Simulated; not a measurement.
Here is a calculation.

run.py

```python
import json

import ase.io
import numpy as np

import dft as az

atoms = ase.io.read("CSO.cif")
atoms.info.pop("occupancy", None)

calculation = (
    az.Crystal.from_ase(atoms)
    .calculation()
    .kpoints(4, 4, 4)
    .functional(exchange="r2scan", correlation="r2scan", exact_fraction="inverse_dielectric")
    .pseudopotentials(kind="paw", partial_waves="polarizable")
    .scf(extra_bands=7)
    .occupations(method="fermi_dirac", width=0.05)
    .density_of_states(energy_step=0.05, projected=True)
    .forces()
    .stress()
    .band_table(publish=True)
)
outcome = calculation.run(threads=2, events_out="events.jsonl")

report = outcome.report
for line in open("events.jsonl"):
    event = json.loads(line)
    if event["event"] == "scf_iter":
        d = event["data"]
        print(f"SCF {d['iter']:3d}  HF = {d['harris_foulkes_ev']:.6f} eV  dr2 = {d['dr2_ev']:.2e} eV")
    elif event["event"] in ("relax_step", "md_step"):
        d = event["data"]
        print(f"{event['event']} {d['step']:3d}  E = {d['lagrangian_ev']:.6f} eV")
np.set_printoptions(precision=5, suppress=True, linewidth=110)
print("converged:", report["converged"], "after", report["n_iterations"], "iterations")
print(f"free energy {report['free_energy_ev']:.6f} eV, Fermi level {report['fermi_energy_ev']:.4f} eV")
for key in ("band_edges_ev", "magnetization_mub", "site_moments_mub", "site_moments_nc_mub", "forces_ev_ang",
                "stress_gpa"):
    if report.get(key) is not None:
        print(key, np.array(report[key]), sep="\n")
```

The input CSO.cif:

```cif
data_CSO
_cell_length_a 4.25011085
_cell_length_b 4.25011085
_cell_length_c 4.25011085
_cell_angle_alpha 99.73595504
_cell_angle_beta 99.73595504
_cell_angle_gamma 99.73595504
_space_group_name_H-M_alt 'P1'
_space_group_name_Hall 'P 1'
_space_group_IT_number 1
loop_
_space_group_symop_operation_xyz
'x,y,z'
loop_
_atom_site_label
_atom_site_type_symbol
_atom_site_symmetry_multiplicity
_atom_site_Wyckoff_symbol
_atom_site_fract_x
_atom_site_fract_y
_atom_site_fract_z
_atom_site_occupancy
S1 S 1 a 0.5410040000 0.5410040000 0.5410040000 1
O1 O 1 a 0.9914930000 0.9914930000 0.9914930000 1
C1 C 1 a 0.7977030000 0.7977030000 0.7977030000 1
```

Potentials or basis: built-in PAW polarizable.

Run with:

```bash
$ python run.py
```

(1) What does it give for the share of exact exchange?

(2) Predict the largest force.

(3) Estimate the band gap on the k mesh.

Results:

(1) 0.458.

(2) 2.693 eV/Å.

(3) 9.04 eV, indirect (least direct gap 9.22 eV).

Caveat: the PAW data sets were made with another functional, which shifts forces and pressure a little.

Time and hardware: the run behind this (3 atoms in its input) took 52 s of wall time on 2 threads of Arm Neoverse V1. The host was shared, so the time is rough. The program was a development build.
